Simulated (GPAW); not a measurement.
TePd:

```
CELL_PARAMETERS angstrom
4.15210 0.00000 0.00000
-2.07605 3.59582 0.00000
0.00000 0.00000 5.67190
ATOMIC_POSITIONS crystal
Te 0.66667 0.33333 0.75000
Te 0.33333 0.66667 0.25000
Pd 0.00000 0.00000 0.50000
Pd 0.00000 0.00000 0.00000
```

- Program: GPAW 26.7.0
- Task: single point
- Functional: PBE
- Potentials or basis: GPAW PAW data sets (gpaw-data 1.2.1)
- Cutoff: 600 eV
- Basis: pw
- k mesh: 7 × 7 × 5
- Occupations: fermi-dirac, width 0.05 eV
- Spin: no spin polarisation

On this cell: pressure 4.2 GPa; largest force under 0.003 eV/Å; band gap on the k mesh none (metal or under the smearing width).

The same run follows on a disturbed copy (atoms moved at random, drawn with an rms of 0.05 Å):

```
CELL_PARAMETERS angstrom
4.15210 0.00000 0.00000
-2.07605 3.59582 0.00000
0.00000 0.00000 5.67190
ATOMIC_POSITIONS crystal
Te 0.66944 0.33727 0.74893
Te 0.33547 0.66746 0.24351
Pd 0.01528 0.01172 0.50876
Pd 0.98641 0.00465 0.00052
```

Problem. What does the disturbed cell give?

Solution. The energy (extrapolated to zero smearing) moves by +6.7 meV/atom; pressure 4.4 GPa; largest force 0.460 eV/Å; band gap on the k mesh none (metal or under the smearing width).

Forces on the atoms (eV/Å):
```
Te  -0.039  0.081  0.034
Te  -0.131  0.082  0.255
Pd  -0.058 -0.109 -0.443
Pd   0.228 -0.053  0.154
```

Stress tensor (GPa, compression positive):
```
 4.59  0.19  0.01
 0.19  4.44 -0.01
 0.01 -0.01  4.17
```

Of two timed runs behind this (PBE single point; inputs of 4 atoms), the shorter took 54 s of wall time and the longer 3.3 min, on one thread of Intel Xeon Platinum 8488C (Sapphire Rapids). The hosts were shared with other jobs, which can slow a run.
